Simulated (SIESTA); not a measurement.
# MgSe in SIESTA: convergence with real-space mesh cutoff

Input of the first run (real-space mesh cutoff 100 Ry); the others differ in this setting and in those tied to it:

The input MgSe.fdf:

```
SystemName                      MgSe
SystemLabel                     MgSe
NumberOfSpecies                 2
NumberOfAtoms                   2
%block ChemicalSpeciesLabel
  1  34 Se
  2  12 Mg
%endblock ChemicalSpeciesLabel

LatticeConstant                 1.0 Ang
%block LatticeVectors
     0.0000000000     2.7255000000     2.7255000000
     2.7255000000     0.0000000000     2.7255000000
     2.7255000000     2.7255000000     0.0000000000
%endblock LatticeVectors
AtomicCoordinatesFormat         Fractional
%block AtomicCoordinatesAndAtomicSpecies
     0.4869070000     0.5045460000     0.4975680000  1  Se
     0.0032170000    -0.0091710000    -0.0084890000  2  Mg
%endblock AtomicCoordinatesAndAtomicSpecies

%block kgrid.MonkhorstPack
    6   0   0  0.0
    0   6   0  0.0
    0   0   6  0.0
%endblock kgrid.MonkhorstPack
XC.Functional                   GGA
XC.Authors                      PBE
PAO.BasisSize                   DZP
PAO.EnergyShift                 0.003 Ry
Mesh.Cutoff                     100 Ry
OccupationFunction              FD
ElectronicTemperature           0.05 eV
MaxSCFIterations                120
SCF.MustConverge                false
SCF.Mixer.Method                Pulay
SCF.Mixer.Weight                0.25
SCF.Mixer.History               8
SCF.DM.Tolerance                5.0e-05
SCF.H.Tolerance                 1.0e-03 eV
WriteForces                     true
Charge.Mulliken                 end
%block PAO.Basis
  Se 4
  n=4 0 2
    5.139 0.000
  n=4 1 2
    6.735 0.000
  n=3 2 2
    2.657 0.000
  n=4 2 1
    6.735
  Mg 4
  n=2 0 2
    2.604 0.000
  n=3 0 2
    8.245 0.000
  n=2 1 2
    2.943 0.000
  n=3 1 1
    8.245
%endblock PAO.Basis
```

Potentials or basis: PseudoDojo 0.4 standard (PBE files), DZP (energy shift 0.003 Ry; two zetas on semicore shells).

Command:

```sh
$ siesta MgSe.fdf > MgSe.out 2>&1
```

The cell isn't the ideal one: atoms moved at random, drawn with an rms of 0.05 Å.

Hardware: 1 thread of AMD EPYC 7R43 64-Core Processor (Zen 3) (shared host).

Q: The values tried are 100 Ry, 150 Ry, 200 Ry, 300 Ry, 400 Ry, 500 Ry, 700 Ry, 900 Ry, 1200 Ry, loosest first. From which on does the energy stay within 1 meV/atom of the tightest run that finished?

A: From 900 Ry on.

| real-space mesh cutoff | energy less the tightest run, at zero smearing (meV/atom) | pressure (GPa) | gap on the mesh (eV) | SCF cycles | CPU time (s) | peak memory (GiB) |
| --- | --- | --- | --- | --- | --- | --- |
| 100 Ry | -396.55 | 9.13 | 1.893 | 10 | 13 | 0.16 |
| 150 Ry | -163.63 | 6.38 | 1.916 | 10 | 11 | 0.17 |
| 200 Ry | -50.78 | 4.95 | 1.917 | 10 | 14 | 0.18 |
| 300 Ry | -18.64 | 4.51 | 1.915 | 10 | 18 | 0.19 |
| 400 Ry | -10.25 | 4.40 | 1.914 | 10 | 27 | 0.2 |
| 500 Ry | -3.50 | 4.29 | 1.914 | 10 | 39 | 0.23 |
| 700 Ry | -1.63 | 4.28 | 1.914 | 10 | 49 | 0.25 |
| 900 Ry | -0.72 | 4.26 | 1.914 | 10 | 53 | 0.3 |
| 1200 Ry | 0.00 | 4.24 | 1.914 | 10 | 90 | 0.4 |

Against the tightest run, the pressure stays within 0.1 GPa from 500 Ry on; the gap on the mesh stays within 0.01 eV from 150 Ry on. Values are those asked for, which the program may round to a finer grid. The tightest run that finished is the yardstick and may itself not be fully converged.

Caveat, for the tightest run too: the basis of atomic orbitals isn't converged, which shifts pressures, moduli and gaps.
